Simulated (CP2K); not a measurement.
# ThSb (Fm-3m) in CP2K: notebook

Aim: see how the results for ThSb move with the level of theory and the settings. Levels: PBE+U, r2SCAN+D4+U, TASK+rVV10. Tasks: projected density of states, density of states.

Everything below comes from runs of CP2K 2026.2. Logs are shortened: lines on timing, memory, paths and dates and some standing lists are left out, and cuts for length are marked.

**1. Starting point**

Symmetry: Fm-3m, No. 225, cubic system. Conventional cell: a = 6.318 Å, b = 6.318 Å, c = 6.318 Å, α = 90.00°, β = 90.00°, γ = 90.00°. Th (site symmetry m-3m) is surrounded by 6 Sb at 3.16 Å. Sb (site symmetry m-3m) is surrounded by 6 Th at 3.16 Å.

**2. Projected density of states, PBE+U**

thsb_pdos.inp

```
&GLOBAL
  PROJECT thsb_pdos
  RUN_TYPE ENERGY_FORCE
  PRINT_LEVEL LOW
&END GLOBAL
&FORCE_EVAL
  METHOD QS
  STRESS_TENSOR ANALYTICAL
  &DFT
    BASIS_SET_FILE_NAME BASIS_MOLOPT_PSI
    BASIS_SET_FILE_NAME BASIS_MOLOPT_UZH
    POTENTIAL_FILE_NAME GTH_POTENTIALS
    PLUS_U_METHOD MULLIKEN
    &MGRID
      CUTOFF 450
      REL_CUTOFF 60
      NGRIDS 4
    &END MGRID
    &QS
      METHOD GPW
      EPS_DEFAULT 1.0E-10
    &END QS
    &KPOINTS
      SCHEME MONKHORST-PACK 6 6 6
      GAMMA_CENTERED T
      SYMMETRY T
      SYMMETRY_BACKEND SPGLIB
    &END KPOINTS
    &SCF
      SCF_GUESS ATOMIC
      EPS_SCF 1.0E-6
      MAX_SCF 100
      ADDED_MOS 15
      CHOLESKY OFF
      EPS_EIGVAL 1.0E-7
      &DIAGONALIZATION ON
        ALGORITHM STANDARD
      &END DIAGONALIZATION
      &MIXING ON
        METHOD BROYDEN_MIXING
        ALPHA 0.4
        BETA 1.5
        NBUFFER 8
      &END MIXING
      &SMEAR ON
        METHOD FERMI_DIRAC
        ELECTRONIC_TEMPERATURE [K] 1160.452
      &END SMEAR
    &END SCF
    &XC
      &XC_FUNCTIONAL PBE
      &END XC_FUNCTIONAL
    &END XC
    &PRINT
      &KPOINTS ON
      &END KPOINTS
      &MULLIKEN ON
      &END MULLIKEN
      &MO ON
        ENERGIES T
        OCCUPATION_NUMBERS T
        &EACH
          QS_SCF 0
        &END EACH
        ADD_LAST NUMERIC
      &END MO
      &DOS ON
        &PDOS
          COMPONENTS F
        &END PDOS
        &CURVE
          ENERGY_UNIT EV
          ENERGY_ZERO ABSOLUTE
          &BROADEN
            TYPE LORENTZIAN
            WIDTH [eV] 0.2
          &END BROADEN
        &END CURVE
        DELTA_E 0.001837
      &END DOS
    &END PRINT
  &END DFT
  &SUBSYS
    &CELL
      A 4.4675006435 0.0000000000 0.0000000000
      B 2.2337503218 3.8689690487 0.0000000000
      C 2.2337503218 1.2896563496 3.6476990007
      PERIODIC XYZ
    &END CELL
    &COORD
      SCALED
      Th  0.0000000000 0.0000000000 0.0000000000
      Sb  0.5000000000 0.5000000000 0.5000000000
    &END COORD
    &KIND Th
      BASIS_SET DZVP-MOLOPT-SR-GTH-q12
      POTENTIAL GTH-PBE-q12
      &DFT_PLUS_U
        L 3
        U_MINUS_J [eV] 7
        U_RAMPING [eV] 0.5
      &END DFT_PLUS_U
    &END KIND
    &KIND Sb
      BASIS_SET DZVP-MOLOPT-PBE0-GTH-q5
      POTENTIAL GTH-PBE0-q5
      POTENTIAL_FILE_NAME POTENTIAL_UZH
    &END KIND
    &PRINT
      &ATOMIC_COORDINATES ON
      &END ATOMIC_COORDINATES
      &CELL ON
      &END CELL
    &END PRINT
  &END SUBSYS
  &PRINT
    &FORCES ON
    &END FORCES
    &STRESS_TENSOR ON
    &END STRESS_TENSOR
  &END PRINT
&END FORCE_EVAL
```

Potentials or basis: GTH_POTENTIALS Th GTH-PBE-q12; POTENTIAL_UZH Sb GTH-PBE0-q5; DZVP-MOLOPT-SR-GTH, DZVP-MOLOPT-PBE0-GTH basis.

The run is started by

```sh
OMP_NUM_THREADS=2 cp2k.psmp -i thsb_pdos.inp -o thsb_pdos.out
```

thsb_pdos.out:

```text

 CP2K| version string:                                       CP2K version 2026.2
 CP2K| Input file name                                             thsb_pdos.inp

 GLOBAL| Force Environment number                                              1
 GLOBAL| Basis set file name                                    BASIS_MOLOPT_PSI
 GLOBAL| Potential file name                                      GTH_POTENTIALS
 GLOBAL| MM Potential file name                                     MM_POTENTIAL
 GLOBAL| Coordinate file name                                      __STD_INPUT__
 GLOBAL| Method name                                                        CP2K
 GLOBAL| Project name                                                  thsb_pdos
 GLOBAL| Run type                                                   ENERGY_FORCE
 GLOBAL| FFT library                                                       FFTW3
[... 5 lines left out ...]
 GLOBAL| Global print level                                                  LOW
 GLOBAL| Total number of message passing processes                             1
 GLOBAL| Number of threads for this process                                    2
 GLOBAL| CPU model name                                                  UNKNOWN

 CELL| Volume [angstrom^3]:                                            63.049097
 CELL| Vector a [angstrom]:       4.468     0.000     0.000   |a| =     4.467501
 CELL| Vector b [angstrom]:       2.234     3.869     0.000   |b| =     4.467501
 CELL| Vector c [angstrom]:       2.234     1.290     3.648   |c| =     4.467501
 CELL| Angle (b,c), alpha [degree]:                                    60.000000
 CELL| Angle (a,c), beta  [degree]:                                    60.000000
 CELL| Angle (a,b), gamma [degree]:                                    60.000000
 CELL| Numerically orthorhombic:                                              NO
 CELL| Periodicity                                                           XYZ

 CELL_REF| Volume [angstrom^3]:                                        63.049097
 CELL_REF| Vector a [angstrom     4.468     0.000     0.000   |a| =     4.467501
 CELL_REF| Vector b [angstrom     2.234     3.869     0.000   |b| =     4.467501
 CELL_REF| Vector c [angstrom     2.234     1.290     3.648   |c| =     4.467501
 CELL_REF| Angle (b,c), alpha [degree]:                                60.000000
 CELL_REF| Angle (a,c), beta  [degree]:                                60.000000
 CELL_REF| Angle (a,b), gamma [degree]:                                60.000000
 CELL_REF| Numerically orthorhombic:                                          NO
 CELL_REF| Periodicity                                                       XYZ
[... 10 lines left out ...]

  Total number of            - Atomic kinds:                                   2
                             - Atoms:                                          2
                             - Shell sets:                                     2
                             - Shells:                                        16
                             - Primitive Cartesian functions:                 11
                             - Cartesian basis functions:                     73
                             - Spherical basis functions:                     58

  Maximum angular momentum of- Orbital basis functions:                        4
                             - Local part of the GTH pseudopotential:          2
                             - Non-local part of the GTH pseudopotential:      5

 MODULE QUICKSTEP: ATOMIC COORDINATES IN ANGSTROM

   Atom Kind Element         X             Y             Z       Z(eff)     Mass
      1    1 Th   90      0.000000      0.000000      0.000000  12.0000 232.0377
      2    2 Sb   51      4.467501      2.579313      1.823850   5.0000 121.7600

 SCF PARAMETERS         Density guess:                                    ATOMIC
[... 9 lines left out ...]
                        --------------------------------------------------------
                        level_shift [a.u.]:                             0.000000
                        added MOs                                        15    0
                        --------------------------------------------------------
                        Mixing method:                            BROYDEN_MIXING
                                                charge density mixing in g-space
                        --------------------------------------------------------
                        Smear method:                                FERMI_DIRAC
                        Electronic temperature [K]:                       1160.5
                        Electronic temperature [a.u.]:                  3.67E-03
                        Accuracy threshold:                             1.00E-10
                        --------------------------------------------------------
                        No outer SCF

 *******************************************************************************
                                    Kpoints
 *******************************************************************************
 BRILLOUIN| K-point scheme                                        Monkhorst-Pack
 BRILLOUIN| K-Point grid                                             6    6    6
 BRILLOUIN| Gamma-centered k-point mesh                                     ON
 BRILLOUIN| K-point symmetry accuracy                               0.100000E-05
 BRILLOUIN| K-Point point group symmetrization                                ON
 BRILLOUIN| Symmetry backend                                             SPGLIB
 BRILLOUIN| Symmetry reduction method                                    SPGLIB
 BRILLOUIN| Wavefunction type                                            COMPLEX
 BRILLOUIN| List of Kpoints [2 Pi/Bohr]                                       16
 BRILLOUIN| Number           Weight            X              Y              Z
 BRILLOUIN|     1           0.03704       -0.33333       -0.33333       -0.33333
 BRILLOUIN|     2           0.11111       -0.33333       -0.33333       -0.16667
 BRILLOUIN|     3           0.02778       -0.33333       -0.33333        0.00000
 BRILLOUIN|     4           0.11111       -0.33333       -0.33333        0.16667
 BRILLOUIN|     5           0.05556       -0.33333       -0.33333        0.33333
 BRILLOUIN|     6           0.11111       -0.33333       -0.33333        0.50000
[... 8 lines left out ...]
 BRILLOUIN|    15           0.01852        0.00000        0.00000        0.50000
 BRILLOUIN|    16           0.01389        0.00000        0.50000        0.50000
 *******************************************************************************

 Extrapolation method: initial_guess

 Number of electrons:                                                         17
 Number of occupied orbitals:                                                  9
 Number of molecular orbitals:                                                24

 Number of orbital functions:                                                 58
 Number of independent orbital functions:                                     58

 SCF WAVEFUNCTION OPTIMIZATION

  Step     Update method      Time    Convergence         Total energy    Change
  ------------------------------------------------------------------------------
     1 NoMix/Diag. 0.40E+00    7.3     2.36580203       -41.8011862473 -4.18E+01
     2 Broy./Diag. 0.40E+00    8.5    14.81498549       -40.8994890165  9.02E-01

 *** WARNING in dft_plus_u.F:1434 :: DFT+U energy contribution is negative ***
 *** possibly due to unphysical Mulliken charges!                          ***

     3 Broy./Diag. 0.40E+00    8.5   117.37494074       -48.6926372262 -7.79E+00

 *** WARNING in dft_plus_u.F:1434 :: DFT+U energy contribution is negative ***
 *** possibly due to unphysical Mulliken charges!                          ***

     4 Broy./Diag. 0.40E+00    8.5    48.64195443      -295.7107774630 -2.47E+02

 [... this warning repeats ...]
     5 Broy./Diag. 0.40E+00    8.4     1.22445441      -346.0288704111 -5.03E+01

     6 Broy./Diag. 0.40E+00    8.6     0.01242972      -345.9752178808  5.37E-02

     7 Broy./Diag. 0.40E+00    8.6     0.03361202      -345.8856285985  8.96E-02

     8 Broy./Diag. 0.40E+00    8.5     0.01592862      -345.7294380221  1.56E-01

     9 Broy./Diag. 0.40E+00    8.5     0.01464805      -345.5766698345  1.53E-01

    10 Broy./Diag. 0.40E+00    8.6     0.03866132      -345.9425957014 -3.66E-01
[... 45 lines left out ...]
    33 Broy./Diag. 0.40E+00    8.5     0.00000137      -347.5869250535 -5.01E-06

    34 Broy./Diag. 0.40E+00    8.4     0.00000115      -347.5869234143  1.64E-06

    35 Broy./Diag. 0.40E+00    8.4     0.00000092      -347.5869219826  1.43E-06

  *** SCF run converged in    35 steps ***

  Electronic density on regular grids:        -17.0000000027       -0.0000000027
  Core density on regular grids:               16.9999999972       -0.0000000028
  Total charge density on r-space grids:       -0.0000000055
  Total charge density g-space grids:          -0.0000000055

  Overlap energy of the core charge distribution:               0.00000000000036
  Self energy of the core charge distribution:                -94.90795571282790
  Core Hamiltonian energy:                                     41.03467573968732
  Hartree energy:                                              40.94557796931036
  Exchange-correlation energy:                                 -6.02315398731580
  Electronic entropic energy:                                  -0.00762328070269
  Fermi energy:                                                -0.35388992686325

  DFT+U energy:                                              -328.62844271343920

  Total energy:                                              -347.58692198255596
  Total energy (extrapolated to T->0):                       -347.58311034220463

 MO| EIGENVALUES AND OCCUPATION NUMBERS FOR K POINT 1
 MO|
 MO|  Index      Eigenvalue [a.u.]        Eigenvalue [eV]             Occupation
 MO|      1             -96.945637           -2638.024931               2.000000
 MO|      2             -89.954263           -2447.779993               2.000000
 MO|      3             -68.990868           -1877.336989               2.000000
 MO|      4             -35.929123            -977.681171               2.000000
 MO|      5             -28.260954            -769.019663               2.000000
 MO|      6             -23.447215            -638.031173               2.000000
[... 406 lines left out ...]
 MO|     23               0.465831              12.675907               0.000000
 MO|     24               0.465832              12.675932               0.000000
 MO| Sum:                                                              16.142484
 MO| E(Fermi):           -0.353890 a.u.         -9.629835 eV

 [... the levels of further k-points ...]

   Calculate DOS at iteration step                                   0
   Using a  6  6  6 MONKHORST-PACK grid

   Calculate DOS at iteration step                                   0
   Using a  6  6  6 MONKHORST-PACK grid

   Calculate k-point PDOS at iteration step                          0

 *** WARNING in qs_pdos.F:1187 :: State-resolved k-point PDOS output is ***
 *** not implemented yet                                                ***

 !-----------------------------------------------------------------------------!
                     Mulliken Population Analysis

 #  Atom  Element  Kind  Atomic population                           Net charge
       1     Th       1         17.085113                             -5.085113
       2     Sb       2         -0.085113                              5.085113
 # Total charge                             17.000000                 -0.000000

 !-----------------------------------------------------------------------------!

 ENERGY| Total FORCE_EVAL ( QS ) energy [hartree]           -347.586926430378981

 FORCES| Atomic forces [hartree/bohr]
 FORCES|   Atom     x               y               z               |f|
 FORCES|      1  1.85317172E-11 -5.66410339E-10  1.20926600E-10   5.79471603E-10
 FORCES|      2 -3.41939528E-11  5.72196539E-10 -1.29673318E-10   5.87701689E-10
 FORCES| Sum    -1.56622356E-11  5.78620020E-12 -8.74671751E-12
 FORCES| Total atomic force                                       1.88491593E-11

 STRESS| Analytical stress tensor [bar]
 STRESS|                        x                   y                   z
 STRESS|      x       -1.01847710876E+09   4.92604250003E+05   6.81937321010E+05
 STRESS|      y        4.92604250003E+05  -1.01690300845E+09  -2.57105574703E+06
 STRESS|      z        6.81937321010E+05  -2.57105574703E+06  -1.02416521782E+09
 STRESS| 1/3 Trace                                            -1.01984844501E+09
 STRESS| Determinant                                          -1.06071271707E+27

 STRESS| Eigenvectors and eigenvalues of the analytical stress tensor [bar]
 STRESS|                        1                   2                   3
 STRESS| Eigenvalues  -1.02508014140E+09  -1.01840961988E+09  -1.01605557374E+09
 STRESS|      x          -0.120294819382      0.986505595488      0.111066946029
 STRESS|      y           0.304352806672     -0.069843518132      0.949995395802
 STRESS|      z           0.944933079906      0.148083061305     -0.291843933386
```

Wall time 5.7 min (2 threads of Arm Neoverse N1, shared host); peak memory 0.49 GiB.

The run converged, but a check on its numbers failed (symmetry, net force, bounds or a known fault of this set-up), so they aren't taken as properties of the crystal.

Caveat: the U term came out negative, which shows unphysical Mulliken occupations; this program's U acts on Mulliken populations of all basis functions of the shell, so it isn't the U of plane-wave codes; energies scatter by some meV and the pressure isn't listed; spin-orbit coupling is left out, which moves the levels of the heavy elements; the basis of atomic orbitals isn't converged, which shifts pressures, moduli and gaps; the run breaks the cell's symmetry a little; U without spin polarisation on a metal has little footing; the U is typed as a test and isn't derived for this compound.

[end of part 1 of 2]
